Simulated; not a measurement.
This log comes from an electronic-structure code, run on TaNO (C2/m) from a database of computed structures. The cell was relaxed beforehand with r2SCAN.

The cell given to it:
```
CELL_PARAMETERS angstrom
6.53124 -1.92845 -0.00158
6.53124 1.92845 -0.00158
-2.04001 0.00000 6.40495
ATOMIC_POSITIONS crystal
Ta 0.60229 0.60229 0.20781
Ta 0.39771 0.39771 0.79219
Ta 0.31145 0.31145 0.19509
Ta 0.68855 0.68855 0.80491
N 0.75860 0.75860 0.14763
N 0.24140 0.24140 0.85237
N 0.44574 0.44574 0.13697
N 0.55426 0.55426 0.86303
O 0.64028 0.64028 0.50648
O 0.35972 0.35972 0.49352
O 0.86494 0.86494 0.78924
O 0.13506 0.13506 0.21076
```

Abridged output:
```
Crystal: 12 atoms, lattice volume = 161.330 Å³
Basis set: ecut = 500 eV, 4091 PW (Γ)
Bands: 60, of which v1, the nominal top of the filled ones, is band 48 counted from 1 (47 counted from 0)
Symmetry: 4 space group operations
k-points: 76 of 144 (irreducible under 1 space group operation, time reversal used)
preconditioner: auto → Resta (q_TF=auto, 2.502 Å⁻¹)  ε∞=5.3  [insulator: Δε(μ)=2.745 eV  ℏωp=23.4 eV]
SCF 1 converged in 12 iterations: F = -43606.099507 eV  dr2 = 7.98e-11
SCF 1 converged in 6 iterations: F = -43605.806075 eV  dr2 = 3.31e-8
Free energy (F): -43606.099507 eV
Fermi energy:    8.935675 eV
--- Per-component energies (eV) ---
  E_band       = -953.260198
  E_kinetic    = 2687.983872
  E_local      = -6803.194129
  E_nonlocal   = 428.626532
  E_hartree    = 2498.072117
  E_xc         = -1347.924077
  E_vxc        = -1644.924810
  E_paw        = -34847.980741
  E_vpaw       = -708.780068
  E_vtau       = 90.879480
  E_ewald      = -6218.416368
  E_core_change = -3.271143
--- Dielectric response (ions clamped): 3 representative field directions + reference, inside a basis on a mesh of 256 k-points ---
  ε∞ (high-frequency dielectric tensor):
        7.404268     0.000000    -0.080194
        0.000000     6.522227     0.000000
       -0.080194     0.000000     6.228800
  Born effective charges Z* (e; rows j = field, columns β = displacement):
    site 0:
         7.58203    0.00000    0.41052
         0.00000    7.21224    0.00000
         0.25129    0.00000    7.59843
    site 1:
         7.58203    0.00000    0.41052
         0.00000    7.21224    0.00000
         0.25129    0.00000    7.59843
    site 2:
         7.05458    0.00000   -0.52102
         0.00000    6.77508    0.00000
        -0.59115    0.00000    7.13747
    site 3:
         7.05458    0.00000   -0.52102
         0.00000    6.77508    0.00000
        -0.59115    0.00000    7.13747
    site 4:
        -3.45006    0.00000   -0.28404
         0.00000   -5.77355    0.00000
         0.04353    0.00000   -2.55250
    site 5:
        -3.45006    0.00000   -0.28404
         0.00000   -5.77355    0.00000
         0.04353    0.00000   -2.55250
    site 6:
        -7.41448    0.00000    0.05911
         0.00000   -1.04413    0.00000
        -0.08975    0.00000   -2.96280
    site 7:
        -7.41448    0.00000    0.05911
         0.00000   -1.04413    0.00000
        -0.08975    0.00000   -2.96280
    site 8:
        -1.12873    0.00000    0.21766
         0.00000   -1.27761    0.00000
         0.18609    0.00000   -7.88173
    site 9:
        -1.12873    0.00000    0.21766
         0.00000   -1.27761    0.00000
         0.18609    0.00000   -7.88173
    site 10:
        -2.64334    0.00000    0.11777
         0.00000   -5.89203    0.00000
         0.19999    0.00000   -1.33887
    site 11:
        -2.64334    0.00000    0.11777
         0.00000   -5.89203    0.00000
         0.19999    0.00000   -1.33887
  ε∞ is read to err by 4.4e-2, Z* by 5.0e-2 e
```

Task: Which of these blocks stood in the input: relax, gw, phonons, dielectric, magnetization (spin_orbit)?

Result: dielectric. A response with clamped ions alone is the dielectric block.

Task: Which k mesh was typed?

Result: 6×6×4, Γ-centred. This is one of several that fit.

Task: How were the bands filled?

Result: Fixed occupations.

Task: Which functional?

Result: r2SCAN. The term E_vtau belongs to a meta-GGA, which reads the kinetic-energy density. The lines shown narrow the functional down without fixing it; this is the one that was run.

It took 2.4 min on 1 × NVIDIA H100 80GB HBM3 with 2 threads of AMD EPYC 7R13 Processor (Zen 3), with other jobs on the host, load about 1.4 per core; peak host memory 5.7 GiB.

No spin polarisation and no zero-point or thermal motion.

For a response run the program warns that the ground state's bands aren't all converged, so ε∞ carries an extra error.
